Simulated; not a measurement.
# LiAu, space group R-3m: a convergence test of the k-point mesh

Computed with the program's Python interface.

`kconv_liau.py`:
```python
"""Convergence of LiAu with the k-point mesh."""

import dft as az
import pandas as pd

xtal = (
    az.Lattice.from_parameters(4.593444, 4.593444, 4.593444, alpha=37.53374, beta=37.53374, gamma=37.53374)
    .atom("Li", (0.5, 0.5, 0.5))
    .atom("Au", (0.0, 0.0, 0.0))
)

calc = (
    xtal.calculation()
    .basis(38 * az.Ry)
    .occupations(az.OccupationsMethod.FERMI_DIRAC, width=150 * az.meV)
)

rows = []
for value in [0.9, 0.7, 0.55, 0.45, 0.35]:
    r = calc.kpoints(spacing=value).run().report
    rows.append((value, r["free_energy_ev"] / len(r["lattice"]["sites"]), r["n_iterations"], r["n_kpoints"]))

table = pd.DataFrame(rows, columns=["spacing (1/A)", "F/atom (eV)", "iterations", "k-points"])
print(table.round(5).to_string(index=False))

# the last row is the reference
for row in rows[:-1]:
    shift = 1000 * (row[1] - rows[-1][1])
    print(f"{row[0]}: {shift:+.2f} meV/atom" + ("  (within 5 meV)" if abs(shift) < 5 else ""))
```

Output of `python kconv_liau.py`:
```text
 spacing (1/A)  F/atom (eV)  iterations  k-points
          0.90  -6677.65557           6         6
          0.70  -6677.30474           6        13
          0.55  -6677.46624           7        19
          0.45  -6677.38959           6        32
          0.35  -6677.41572           6        65
0.9: -239.86 meV/atom
0.7: +110.97 meV/atom
0.55: -50.52 meV/atom
0.45: +26.13 meV/atom
```

Caveats:
- The smearing is wide enough that free energy and stress hold a thermal part of the electrons.
- Spin-orbit coupling, which matters for elements this heavy, is left out.
- No functional is typed, so the default, PBE, holds.
- The structure comes from a database of computed cells and needn't be a stable or known phase.
- Shifts are counted from the finest mesh, which is itself no proven limit.
- Cost: roughly 3 core-seconds.

(Lines on the test bed's own set-up are left out of the output.)
